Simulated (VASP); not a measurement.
The system is MgO2.

```
Mg O
1.0
     4.82861    0.00000    0.00000
     0.00000    4.82861    0.00000
     0.00000    0.00000    4.82861
Mg O
4 8
Cartesian
  0.0000 0.0000 0.0000
  2.4143 0.0000 2.4143
  2.4143 2.4143 0.0000
  0.0000 2.4143 2.4143
  2.8461 4.3968 0.4318
  4.3968 0.4318 2.8461
  0.4318 2.8461 4.3968
  1.9825 1.9825 1.9825
  2.8461 2.8461 2.8461
  4.3968 1.9825 0.4318
  0.4318 4.3968 1.9825
  1.9825 0.4318 4.3968
```

The cell is a database's computed one.

```yaml
Program: VASP 6.6.1
Task: relaxation of cell and atoms
Functional: PBE
Potentials_or_basis: VASP PAW PBE potentials, release 64 (Mg, O)
Cutoff: 580 eV
k_mesh: 6 × 6 × 6
Occupations: fermi-dirac, width 0.05 eV
Spin: no spin polarisation
```

At the start: pressure 5.1 GPa; volume 9.38 Å³/atom.

**Question.** How do energy, volume and symmetry change on relaxing?

**Answer.** Over 5 steps the energy falls by 5.3 meV/atom and the volume is 9.73 Å³/atom (+3.7 %); space group Pa-3 (No. 205, to 0.05 Å).

Step by step:
| step | energy change (eV) | largest force (eV/Å) | pressure (GPa) | volume (Å³) |
| --- | --- | --- | --- | --- |
| 1 | 0.0000 | 0.0773 | 5.11 | 112.58 |
| 2 | -0.0489 | 0.3534 | -1.43 | 117.53 |
| 3 | -0.0565 | 0.2437 | 0.24 | 116.16 |
| 4 | -0.0599 | 0.1752 | -0.14 | 117.09 |
| 5 | -0.0630 | 0.0001 | 0.03 | 116.71 |

Final structure:
```xyz
12
Lattice="4.8870 0.0000 0.0000 0.0000 4.8870 0.0000 0.0000 0.0000 4.8870" Properties=species:S:1:pos:R:3 pbc="T T T"
Mg    0.0000    0.0000    0.0000
Mg    2.4435    0.0000    2.4435
Mg    2.4435    2.4435    0.0000
Mg    0.0000    2.4435    2.4435
O     2.8784    4.4520    0.4350
O     4.4520    0.4350    2.8784
O     0.4350    2.8784    4.4520
O     2.0085    2.0085    2.0085
O     2.8784    2.8784    2.8784
O     4.4520    2.0085    0.4350
O     0.4350    4.4520    2.0085
O     2.0085    0.4350    4.4520
```

The PBE cell relaxation behind this (12 atoms in its input) took 4.9 min of wall time on one MPI rank of Intel Xeon Platinum 8259CL (Skylake/Cascade Lake). Command: `mpirun -np 1 vasp_std > vasp.out`. The host was shared with other jobs.
